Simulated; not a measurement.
Point defect: Li on a Mg site in MgO

These are results of DFT PBEsol, scalar-relativistic, plane waves, PAW, not measurements. Settings: 420 eV cutoff, 2×2×2 k-mesh, shifted by half a step, Gaussian smearing of 0.01 eV, collinear spin in charge 0 alone.

Host crystal, relaxed:

```
Mg O
1.0
     0.00000    2.10702    2.10702
     2.10702    0.00000    2.10702
     2.10702    2.10702    0.00000
Mg O
1 1
Direct
  0.00000 0.00000 0.00000
  0.50000 0.50000 0.50000
```

Supercell of 32 atoms, rows in host cell vectors: -1 3 -1; -1 -1 -1; -1 -1 3. Atoms relax at the host's cell from a start displaced at random by 0.06 Å near the defect, so other minima may exist. The cell is small, so energies carry finite-size errors of tenths of an eV. The host's Kohn–Sham gap is 4.62 eV. Atoms are taken from and returned to the elements' standard states. Charged cells are corrected for image charges with the computed static dielectric tensor (mean 10.4) and aligned with the host's potential at far atoms (alignment terms reach 0.28 eV; the program doubts the alignment in some charges, where it is up to 0.28 eV). No band-filling term is added, and the Fermi level counts from the host's valence band top.

Defect: Li on a Mg site at (0.000, 0.000, 0.000) of the host cell.

Q: What is the formation energy of the neutral defect?

A: 3.56 eV.

Q: Does the neutral defect carry a moment, and how do its surroundings relax?

A: It changes the cell's moment by 1.00 μB. The nearest neighbours before are 6 O at 2.11 Å; after relaxation the atoms near the site are 6 O at 2.15 Å; the largest move is 0.04 Å.

Q: Charges 0, -1 were computed. Which is stable where in the gap?

A: Among the charges computed the stable one is 0 at the valence band top, changing to -1 at 0.05 eV. In charge 0 the cell has partly filled bands: a level of the defect may be part filled, the carrier may sit in the host's bands, or levels may cross between the k points, so transitions that involve it are doubtful. Without the alignment that the program doubts, the level (0/-1) would lie at -0.23 eV, outside the gap, so these runs don't decide whether the defect changes charge there. Levels between neighbouring charges: (0/-1) 0.05 eV.

Cost: 3 runs of about 16 core-minutes in all, on AMD EPYC (Zen 3) (shared hosts).